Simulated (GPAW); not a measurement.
HfB2:

```
Hf B
1.0
     3.14000    0.00000    0.00000
    -1.57000    2.71932    0.00000
     0.00000    0.00000    3.48000
Hf B
1 2
Direct
  0.00000 0.00000 0.00000
  0.66667 0.33333 0.50000
  0.33333 0.66667 0.50000
```

* Program: GPAW 26.7.0
* Task: relaxation of cell and atoms
* Functional: PBEsol
* Dispersion: D3(BJ)+ATM
* Potentials or basis: PAW data sets generated in the run's folder for this functional
* Cutoff: 800 eV
* Basis: pw
* k mesh: 7 × 7 × 6
* Occupations: fermi-dirac, width 0.05 eV
* Spin: no spin polarisation

At the start: pressure -8.2 GPa; volume 9.90 Å³/atom.

**Question.** How do energy, volume and symmetry change on relaxing?

**Answer.** Over 6 steps the energy falls by 8.0 meV/atom and the volume is 9.60 Å³/atom (-3.1 %); space group P6/mmm (No. 191, to 0.05 Å).

Step by step:
```tsv
step	energy change (eV)	largest force (eV/Å)	pressure (GPa)	volume (Å³)
1	0.0000	0.0000	-8.16	29.71
2	-0.0095	0.0000	-6.38	29.50
3	-0.0234	0.0000	0.28	28.76
4	-0.0235	0.0000	0.07	28.78
5	-0.0238	0.0000	-0.24	28.81
6	-0.0239	0.0000	-0.19	28.80
```

Final structure:
```yaml
crystal:
  lattice:
    - [3.11374, 0.00000, 0.00000]
    - [-1.55687, 2.69658, 0.00000]
    - [0.00000, 0.00000, 3.43041]
  atoms:
    - { symbol: Hf, position: [0.00000, 0.00000, 0.00000] }
    - { symbol: B, position: [0.66667, 0.33333, 0.50000] }
    - { symbol: B, position: [0.33333, 0.66667, 0.50000] }
```

Caveat: the real-space grid changes only in steps as the cell moves; pairwise dispersion overbinds metals, which lowers pressure and volume.

Time and hardware: the GPAW run behind this (3 atoms in its input) took 99 s (wall time) on one thread of Arm Neoverse V1. The host was shared with other jobs, which can slow a run.
